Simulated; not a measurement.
Runs of the program on TaRu. Symmetry: Pm-3m, No. 221, cubic system. The conventional cell has a = 3.187 Å, b = 3.187 Å, c = 3.187 Å, α = 90.00°, β = 90.00°, γ = 90.00°. Ta (site symmetry m-3m) is surrounded by 8 Ru at 2.76 Å. Around Ru (site symmetry m-3m) lie 8 Ta at 2.76 Å.

| task | level | cell | cutoff (eV) | smearing | points for each segment of the path | gap on the mesh (eV) | pressure (GPa) | relaxed volume (Å³/atom) |
| --- | --- | --- | --- | --- | --- | --- | --- | --- |
| relaxation of cell and atoms | revPBE | relaxed | 420 | fermi-dirac 0.05 eV | - | none | 0.0 | (b) |
| relaxation of cell and atoms | BLYP | relaxed | 420 | fermi-dirac 0.05 eV | - | none | 0.0 | 16.62 |
| band structure | r2SCAN | as given | 500 | fermi-dirac 0.05 eV | 14 | none | (a) | - |
| single point | PBE | as given | 420 | gaussian 0.012 eV | - | none | -2.9 | - |
| band structure | BLYP | as given | 420 | fermi-dirac 0.05 eV | 14 | none | 6.3 | - |

Alike in all rows: potentials or basis built-in PAW; no spin polarisation; k mesh 8 × 8 × 8.

**Question.** Estimate the missing entries.

**Answer.** (a) -7.4; (b) 16.18.

Caveats: the PAW data sets come from PBE, with cores solved anew for the run's functional, which leaves a small shift of forces and pressure (some runs); the plane-wave basis is chosen anew once the cell has moved, so the energies of steps on either side of that aren't comparable (some runs); spin-orbit coupling is left out, which moves the levels of the heavy elements (some runs).

A k mesh can miss the band edges, and the runs leave out spin-orbit coupling on Ru, Ta.

A gap of «none» marks a metal or a gap under the smearing width.

Wall-clock times with 2 atoms in the input: PBE single point, 1.1 s; BLYP band structure, 1.7 s; revPBE cell relaxation, 3.7 s; r2SCAN band structure, 4 s; BLYP cell relaxation, 4.8 s. They ran on 2 threads of Arm Neoverse V1. Launch command: `dft run input.yaml --threads 2 --pin off --max-ram 5632MiB --backend cpu --events-out ev --progress --plain --runs-dir out`. Each time covers all that its run computed. The hosts were shared, and the program was a development build.
